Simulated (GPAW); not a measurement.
Runs of GPAW 26.7.0 on CdO. It takes space group P6_3mc (No. 186, hexagonal). Conventional cell: a = 3.644 Å, b = 3.644 Å, c = 5.728 Å, α = 90.00°, β = 90.00°, γ = 120.00°. Cd (site symmetry 3m) is surrounded by 4 O at 2.20 to 2.22 Å. Around O (site symmetry 3m) lie 4 Cd at 2.20 to 2.22 Å. Measurements of this composition are mostly on another form, of space group No. 225.

| level | potentials or basis | eigensolver | older calculator (legacy_gpaw) | gap on the mesh (eV) | pressure (GPa) | largest force (eV/Å) |
| --- | --- | --- | --- | --- | --- | --- |
| r2SCAN | GPAW PAW data sets (gpaw-data 1.2.1), pw | - | - | 0.13 | -1.2 | 0.01 |
| TPSS | GPAW PAW data sets (gpaw-data 1.2.1), pw | davidson | - | - | 0.2 | 0.01 |
| LDA | the program's PAW data sets (release 1.2.1) made for this functional, pw | - | - | - | -6.7 | 0.01 |
| PBE | GPAW PAW data sets (gpaw-data 1.2.1), pw | - | - | - | 2.1 | 0.01 |
| SCAN | GPAW PAW data sets (gpaw-data 1.2.1), pw | - | - | - | (b) | 0.03 |
| GLLB-SC | the program's PAW data sets (release 1.2.1) made for this functional, pw | - | - | (a) | - | - |
| vdW-DF2 | GPAW PAW data sets (gpaw-data 1.2.1), pw | - | - | - | - | 0.03 |
| BLYP | PAW data sets generated in the run's folder for this functional, pw | davidson | - | - | 5.7 | 0.01 |
| optB88-vdW | GPAW PAW data sets (gpaw-data 1.2.1), pw | - | yes | - | - | 0.01 |

Alike in all rows: task band structure; no spin polarisation; cell as given; k mesh 5 × 5 × 3; cutoff (eV) 800; smearing fermi-dirac 0.05 eV; the mesh is coarse, so values aren't converged.

Problem. Fill in the values left out.

Solution. (a) 0.93; (b) -2.0.

Caveats: some runs use coarse meshes; the PAW data sets were made with another functional, which shifts forces and pressure a little (some runs); the GLLB-SC gap is the Kohn-Sham gap of the path plus the derivative discontinuity (some runs); a model potential gives levels but no total energy (some runs).

A k mesh can miss the band edges, and the runs leave out spin-orbit coupling on Cd.

Timing: 9 timed runs behind this (inputs of 4 atoms) took 2.1 to 6.9 min of wall time each (median 2.4 min), on one thread of Arm Neoverse V1. Among them: optB88-vdW band structure, 2.1 min; LDA band structure, 2.3 min; PBE band structure, 2.4 min; GLLB-SC band structure, 2.4 min; SCAN band structure, 6.5 min; TPSS band structure, 6.9 min. The times give a sense of scale, and aren't a controlled comparison. The hosts were shared, so the times are rough.
